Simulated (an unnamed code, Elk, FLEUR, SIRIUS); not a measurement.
# Se: band gap by level of theory

The structure is trigonal, space group P3_121 (No. 152). Conventional cell: a = 4.366 Å, b = 4.366 Å, c = 4.954 Å, α = 90.00°, β = 90.00°, γ = 120.00°. Se (site symmetry 2) is surrounded by 2 Se at 2.37 Å.

```tsv
rung	level	program and potentials	cutoff (eV)	k mesh	core time	chip	band gap (eV)	notes
GGA	PBEsol	unnamed code, PAW datasets made for the crystal	200	7 × 7 × 6	44 s	Intel Xeon Skylake/Cascade Lake	0.98	from the band path
GGA	PBE	SIRIUS, all-electron FP-LAPW (Koelling-Harmon valence), apw+lo standard	-	7 × 7 × 6	-	Arm Neoverse V1	1.03	from the band path
LDA	LDA	Elk, all-electron APW+lo	-	7 × 7 × 6	-	Arm Neoverse V2	0.91	from the band path
GGA	PBE	Elk, all-electron APW+lo	-	7 × 7 × 6	-	Arm Neoverse V2	1.01	from the band path
LDA	LDA	FLEUR, all-electron, FLAPW	-	7 × 7 × 6	-	Intel Xeon Skylake/Cascade Lake	0.92	from the band path
```

Times are single runs on shared hosts, so they are rough; meshes, cutoffs and the tasks' sizes weigh on the time. Task: band structure. All rows: no spin polarisation. Gaps are the least found on the k mesh or the band path, and a mesh can miss the band edges. The cell comes from a database and isn't always the measured one. All levels ran on this one cell, unrelaxed unless noted. Meshes are those of the run's cell of 3 atoms unless a note names another. Runs on faulty files, with rough fits or with known faults for this quantity aren't shown. No row holds spin-orbit coupling.

By rung: LDA 0.91 to 0.92; GGA 0.98 to 1.03 (eV).
